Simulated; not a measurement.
Here is a calculation.

File input.yaml:

```yaml
crystal:
  lattice:
    - [-5.1085, 3.97895, 2.47825]
    - [5.1085, -3.97895, 2.47825]
    - [5.1085, 3.97895, -2.47825]
  atoms:
    - { symbol: Si, position: [0.1434, 0.89817, 0.04157] }
    - { symbol: Si, position: [0.8566, 0.10183, 0.95843] }
    - { symbol: Si, position: [0.1434, 0.60183, 0.74523] }
    - { symbol: Si, position: [0.8566, 0.39817, 0.25477] }
    - { symbol: O, position: [0.90569, 0.90569, 0.0] }
    - { symbol: O, position: [0.90569, 0.40569, 0.5] }
    - { symbol: O, position: [0.0339, 0.70843, 0.82547] }
    - { symbol: O, position: [0.88296, 0.20843, 0.17453] }
    - { symbol: O, position: [0.12464, 0.7359, 0.23008] }
    - { symbol: O, position: [0.50582, 0.89456, 0.76992] }
    - { symbol: O, position: [0.12464, 0.39456, 0.88874] }
    - { symbol: O, position: [0.50582, 0.2359, 0.11126] }
hamiltonian:
  xc: pbe
  pseudopotentials: { kind: paw }
kpoints:
  mp_grid: { grid: [6, 6, 6] }
scf:
  occupations: { method: fermi_dirac, width: 0.05 }
output:
  forces: true
  stress: true
  eigenvalues: true
  write_density: true
  write_potential: true
  elf: true
  volumetric_format: npy
```

Potentials or basis: built-in PAW.

Command:

```console
$ dft run input.yaml --threads 4 --pin off --max-ram 11264MiB --backend cpu --events-out ev --progress --plain --runs-dir out
```

Question: Predict the largest force.

Answer: 0.410 eV/Å.

Question: Estimate the pressure.

Answer: 3.0 GPa.

Question: Estimate the band gap on the k mesh.

Answer: 5.73 eV, indirect (least direct gap 6.01 eV).

Stress tensor (GPa, compression positive):
```
2.98 0.00 0.00
0.00 3.41 0.00
0.00 0.00 2.57
```

Caveat: the pressure holds a Pulay correction of +0.5 GPa for the finite cutoff. A k mesh can miss the band edges.

The PBE single point behind this (12 atoms in its input) took 27 s of wall time on 4 threads of Arm Neoverse N1, with a peak memory of 0.67 GiB. The host was shared with other jobs. The program was a development build.
